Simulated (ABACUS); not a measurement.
Wanted: the native input for an ABACUS 3.10.1 run.

* Task: single point
* Functional: PBE
* Potentials or basis: PseudoDojo NC SR 0.4.1 PBE standard
* Cutoff: 1361 eV
* Density cutoff: 5442 eV
* Basis: DZP LCAO (the cutoffs set its grid)
* k mesh: 7 × 7 × 6
* Occupations: fermi-dirac, width 0.05 eV
* Spin: no spin polarisation
* Radial cutoff of the potentials (pseudo_rcut): 10 bohr
* SCF threshold on the density: 1e-07
* Max SCF steps: 100
* Eigensolver: genelpa
* Mixing: broyden
* Mixing share: 0.7
* Symmetry key: 1

Crystal: TiPbO3.

```
Pb Ti O
1.0
     3.87955    0.00000    0.00000
     0.00000    3.87955    0.00000
     0.00000    0.00000    4.28589
Pb Ti O
1 1 3
Direct
  0.00000 0.00000 0.12359
  0.50000 0.50000 0.58251
  0.50000 0.50000 0.99578
  0.50000 0.00000 0.49416
  0.00000 0.50000 0.49416
```

The cell is a database's computed one.

The input as run:

INPUT

```
INPUT_PARAMETERS
suffix              TiPbO3
calculation         scf
basis_type          lcao
pseudo_dir          ./
orbital_dir         ./
symmetry            1
dft_functional      pbe
ecutwfc             100
pseudo_rcut         10
nspin               1
nbands              27
ks_solver           genelpa
smearing_method     fd
smearing_sigma      0.00367493
scf_thr             1e-07
scf_nmax            100
mixing_type         broyden
mixing_beta         0.7
cal_force           1
cal_stress          1
out_mul             1
out_chg             1
out_pot             2
out_elf             1
```

STRU

```
ATOMIC_SPECIES
Pb 207.2000 Pb.upf
Ti 47.8670 Ti.upf
O 15.9990 O.upf

NUMERICAL_ORBITAL
Pb_confined-atom_8au_2s2p2d.orb
Ti_confined-atom_7au_3s2p2d1f.orb
O_confined-atom_6au_2s2p1d.orb

LATTICE_CONSTANT
1.8897261246

LATTICE_VECTORS
3.8795519000 0.0000000000 0.0000000000
0.0000000000 3.8795519000 0.0000000000
0.0000000000 0.0000000000 4.2858876200

ATOMIC_POSITIONS
Direct

Pb
0.0
1
0.0000000000 0.0000000000 0.1235879500 1 1 1

Ti
0.0
1
0.5000000000 0.5000000000 0.5825144400 1 1 1

O
0.0
3
0.5000000000 0.5000000000 0.9957823200 1 1 1
0.5000000000 0.0000000000 0.4941576500 1 1 1
0.0000000000 0.5000000000 0.4941576500 1 1 1
```

KPT

```
K_POINTS
0
Gamma
7 7 6 0 0 0
```

Potentials or basis: PseudoDojo NC SR 0.4.1 PBE standard, DZP LCAO (the cutoffs set its grid).

Command:

```console
$ OMP_NUM_THREADS=1 mpirun -np 4 abacus > log
```

It gave:

* Pressure: 5.2 GPa
* Largest force: 0.498 eV/Å
* Band gap on the k mesh: 1.88 eV, indirect (least direct gap 2.37 eV)
* Mulliken charges: Pb +1.01; Ti +0.88; O -0.63, -0.66, -0.61 e

Caveat: the atomic orbitals were generated for these runs and aren't a published set; Mulliken charges move with the basis; spin-orbit coupling is left out, which as a rule narrows the gap of such compounds by several tenths of an eV; an odd mesh through Γ misses points on the zone boundary, where band edges often lie; the basis of atomic orbitals isn't converged, which shifts pressures, moduli and gaps.

It took 23 s on 4 MPI ranks on AMD EPYC 7R43 64-Core Processor (Zen 3), with other jobs on the host, peak memory 0.52 GiB a rank.
